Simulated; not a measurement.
Layered crystals, each relaxed; one layer is then taken out and relaxed free-standing.

Computed with an electronic-structure code, DFT PBE+D3(BJ), scalar-relativistic, plane waves, PAW. Cutoff 420 eV, Γ-centred meshes, Gaussian smearing of 0.01 to 0.10 eV, no spin polarisation.

```
       crystal  layer repeat (Å)  free layer's thickness (Å)
 PtSe2 (P-3m1)              4.82                        2.65
 Bi2Se3 (R-3m)              9.49                        7.04
  PtS2 (P-3m1)              4.66                        2.48
 Bi2Te3 (R-3m)             10.10                        7.57
Bi2Pd (I4/mmm)              6.36                        3.75
```

Question: What does a layer cost in each?

Answer: 
```json
{"crystal": "PtSe2 (P-3m1)", "cost (meV/Å²)": "39.5", "cost (meV/atom)": "162", "of it D3 (meV/Å²)": "46.6", "change of area (%)": "-3.4"}
{"crystal": "Bi2Se3 (R-3m)", "cost (meV/Å²)": "25.1", "cost (meV/atom)": "75", "of it D3 (meV/Å²)": "28.3", "change of area (%)": "-0.9"}
{"crystal": "PtS2 (P-3m1)", "cost (meV/Å²)": "35.5", "cost (meV/atom)": "132", "of it D3 (meV/Å²)": "47.4", "change of area (%)": "-2.3"}
{"crystal": "Bi2Te3 (R-3m)", "cost (meV/Å²)": "27.8", "cost (meV/atom)": "93", "of it D3 (meV/Å²)": "28.1", "change of area (%)": "-1.6"}
{"crystal": "Bi2Pd (I4/mmm)", "cost (meV/Å²)": "63.5", "cost (meV/atom)": "240", "of it D3 (meV/Å²)": "45.3", "change of area (%)": "-6.6"}
```

Crystals whose layers cost under 1 meV/Å² to take out are left out.

Spin-orbit coupling is left out, which matters for the bands of heavy elements.

Dispersion makes up nearly all of the cost, or more, in PtSe2 (P-3m1), Bi2Se3 (R-3m), PtS2 (P-3m1), Bi2Te3 (R-3m).

The cost per area and the in-plane contraction of the freed layer rise in the same order through all five crystals, from Bi2Se3 to Bi2Pd. This suggests that electrons shared across the gap return to bonds within the layer once it is free. Bi2Pd stands apart: its D3 share is no larger than in the platinum compounds, yet its cost is 63.5 meV/Å², so a substantial part probably comes from metallic Bi–Bi bonding between layers.

Replacing the chalcogen by its heavier neighbour raises the cost in both families while the D3 part falls slightly. Dispersion therefore doesn't drive the increase; the more diffuse p orbitals of Se and Te, overlapping across the gap, are a likely reason.

The layer repeats of PtS2 and PtSe2, 4.66 and 4.82 Å, are clearly shorter than experiment, probably because D3(BJ) overbinds these layers. Their costs and contractions are then likely exaggerated, and their position relative to the bismuth chalcogenides is less secure than the trend within each family.

Cost: 10 of the runs behind this (PBE+D3(BJ) cell relaxation; inputs of 3 to 5 atoms) took 7.8 to 90 s of wall time each (median 29 s), on 2 to 8 threads of various AMD EPYC, Arm Neoverse and Intel Xeon processors. Launch command of the longest: `dft run input.yaml --threads 4 --pin off --max-ram 10240MiB --backend cpu --events-out ev --progress --plain --runs-dir out`. The hosts were shared, and the program was a development build.
